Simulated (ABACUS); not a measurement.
Runs of ABACUS 3.10.1 on SiO2. Symmetry: P4_2/mnm, No. 136, tetragonal system. The conventional cell has a = 4.233 Å, b = 4.233 Å, c = 2.693 Å, α = 90.00°, β = 90.00°, γ = 90.00°. Si (site symmetry mmm) is surrounded by 6 O at 1.78 to 1.84 Å. O (site symmetry m2m) is surrounded by 3 Si at 1.78 to 1.84 Å. The cell comes from a database or a generator and needn't be the stable form of this composition.

| task | level | potentials or basis | k mesh | cutoff (eV) | radial cutoff of the potentials (pseudo_rcut) | symmetry key | threshold of the eigensolver | path | points for each segment of the path | mesh quality | gap on the mesh (eV) | pressure (GPa) | V0 of scaled cells (Å³/atom) | B0 (GPa) | largest force (eV/Å) |
| --- | --- | --- | --- | --- | --- | --- | --- | --- | --- | --- | --- | --- | --- | --- | --- |
| single point | r2SCAN | SG15 ONCV 1.2 PBE, plane waves | 4 × 4 × 6 | 1320 | 7 bohr | 1 | - | - | - | not flagged | (b) | -6.9 | - | - | 0.13 |
| single point | PBEsol | GBRV ultrasoft 1.5 PBE, plane waves | 5 × 5 × 8 | 544 | 10 bohr | 1 | - | - | - | not flagged | (a) | -5.0 | - | - | - |
| equation of state | r2SCAN | SG15 ONCV 1.2 PBE, plane waves | 4 × 4 × 6 | 1320 | 7 bohr | 1 | - | - | - | coarse | - | - | 7.87 | 335 | - |
| equation of state | PBEsol | GBRV ultrasoft 1.5 PBE, plane waves | 5 × 5 × 8 | 544 | 10 bohr | 1 | - | - | - | not flagged | - | - | 7.92 | 314 | - |
| single point | LDA | PseudoDojo NC SR 0.4.1 LDA stringent, plane waves | 5 × 5 × 8 | 1252 | 7 bohr | 1 | - | - | - | not flagged | 5.04 | -15.1 | - | - | 0.17 |
| equation of state | LDA | PseudoDojo NC SR 0.4.1 LDA stringent, plane waves | 5 × 5 × 8 | 1252 | 7 bohr | 1 | - | - | - | not flagged | - | - | 7.65 | 333 | - |

Alike in all rows: no spin polarisation; cell as given; smearing fermi-dirac 0.05 eV.

Task: Estimate the missing entries.

Result: (a) 4.97; (b) 5.71.

Caveats: some runs use coarse meshes; the potentials were made for another functional, which shifts forces and pressure (some runs); the cell was scaled at fixed shape and fractional positions, which overstates the stiffness of a crystal with free parameters, most of all of layers and chains (some runs); an odd mesh through Γ misses points on the zone boundary, where band edges often lie (some runs); so large a pressure means that the cell lies far from this level's equilibrium, or that cutoff or potentials fall short (some runs).

Not every run made on this cell is shown here.

Wall times with 6 atoms in the input, where recorded: LDA band structure, 12 s; PBEsol band structure, 26 s; LDA equation of state, 35 s; r2SCAN band structure, 97 s; r2SCAN equation of state, 3.8 min. They ran on 4 MPI ranks of various AMD EPYC and Intel Xeon processors. Launch command of the longest: `OMP_NUM_THREADS=1 mpirun -np 4 abacus > log`. This isn't a like-for-like benchmark. The hosts were shared, so the times are rough.
